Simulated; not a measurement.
**SrPd$_{5}$: hydrostatic pressure series**

The calculation used DFT PBEsol, scalar-relativistic, plane waves, PAW. Settings: 420 eV cutoff, 12×12×8 k-mesh, Gaussian smearing of 0.10 eV, no spin polarisation.

The relaxed crystal:

```xyz
6
Lattice="5.3628 0.0000 0.0000 -2.6814 4.6444 0.0000 0.0000 0.0000 4.3537" Properties=species:S:1:pos:R:3 pbc="T T T"
Sr    0.0000    0.0000    0.0000
Pd    0.0000    3.0962    0.0000
Pd    2.6814    1.5481    0.0000
Pd    2.6814    0.0000    2.1769
Pd    1.3407    2.3222    2.1769
Pd   -1.3407    2.3222    2.1769
```

Cell and atoms are relaxed at each pressure within the symmetry of the start, at zero temperature, so transitions that lower the symmetry aren't seen. The k-mesh given is that at zero pressure and may differ at others. a, b and c are the lengths of the cell vectors above.

```tsv
P (GPa)	V (Å³/atom)	V/V0	a (Å)	b (Å)	c (Å)
-3	18.53	1.025	5.415	5.415	4.378
0	18.07	1.000	5.363	5.363	4.354
3	17.68	0.978	5.318	5.318	4.331
8	17.12	0.947	5.251	5.251	4.301
15	16.49	0.912	5.177	5.177	4.262
30	15.46	0.855	5.052	5.052	4.196
60	14.11	0.780	4.880	4.880	4.104
```

What bulk modulus and pressure derivative fit these points?

A third-order Birch–Murnaghan fit gives B0 = 129 GPa and B0' = 5.1.

Which cell vector or vectors give way most up to 60 GPa?

a and b: the changes are a -9.0 %, b -9.0 %, c -5.7 %.

Cost: 7 of the runs behind this (inputs of 6 atoms) took 1.8 to 2.8 min of wall time each (median 2 min), on one thread of Intel Xeon Platinum 8124M (Skylake/Cascade Lake) or Intel Xeon Platinum 8259CL (Skylake/Cascade Lake). Among them: PBEsol cell relaxation, 2.8 min. The hosts were shared, and the program was a development build.
